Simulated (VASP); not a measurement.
CaNi2:

```
Ni Ca
1.0
     0.00000    3.56266    3.56266
     3.56266    0.00000    3.56266
     3.56266    3.56266    0.00000
Ni Ca
4 2
Direct
  0.12500 0.12500 0.62500
  0.12500 0.62500 0.12500
  0.62500 0.12500 0.12500
  0.12500 0.12500 0.12500
  0.75000 0.75000 0.75000
  0.50000 0.50000 0.50000
```

The cell is a database's computed one.

| Quantity | Value |
| --- | --- |
| Program | VASP 6.6.1 |
| Task | relaxation of cell and atoms |
| Functional | PBE |
| Potentials or basis | VASP PAW PBE potentials, release 64 (Ni_pv, Ca_sv) |
| Cutoff | 600 eV |
| k mesh | 7 × 7 × 7 |
| Occupations | fermi-dirac, width 0.05 eV |
| Spin | collinear spin, ferromagnetic start |
| Starting moments | [1.0, 1.0, 1.0, 1.0, 0.0, 0.0] μB |

At the start: pressure 2.4 GPa; volume 15.07 Å³/atom.

How do energy, volume and symmetry change on relaxing?

Over 5 steps the energy falls by 2.7 meV/atom and the volume is 15.45 Å³/atom (+2.5 %); space group Fd-3m (No. 227, to 0.05 Å); moment 0.00 μB per cell.

Step by step:
```
step  energy change (eV)  largest force (eV/Å)  pressure (GPa)  volume (Å³)
   1              0.0000                0.0000            2.42        90.44
   2             -0.0143                0.0000           -0.73        93.45
   3             -0.0165                0.0000            0.13        92.66
   4             -0.0164                0.0000           -0.17        92.78
   5             -0.0165                0.0000           -0.02        92.71
```

Final structure:
```cif
data_structure
_symmetry_space_group_name_H-M 'P 1'
_symmetry_Int_Tables_number 1
_cell_length_a 5.0802
_cell_length_b 5.0802
_cell_length_c 5.0802
_cell_angle_alpha 60.000
_cell_angle_beta 60.000
_cell_angle_gamma 60.000
_cell_volume 92.71
loop_
_atom_site_label
_atom_site_type_symbol
_atom_site_fract_x
_atom_site_fract_y
_atom_site_fract_z
_atom_site_occupancy
Ni1 Ni 0.12500 0.12500 0.62500 1
Ni2 Ni 0.12500 0.62500 0.12500 1
Ni3 Ni 0.62500 0.12500 0.12500 1
Ni4 Ni 0.12500 0.12500 0.12500 1
Ca1 Ca 0.75000 0.75000 0.75000 1
Ca2 Ca 0.50000 0.50000 0.50000 1
```

The PBE cell relaxation behind this (6 atoms in its input) needed 13 min of wall time on one MPI rank of Intel Xeon Platinum 8559C (Emerald Rapids). Command: `mpirun -np 1 vasp_std > vasp.out`. The host was shared, so the time is rough.
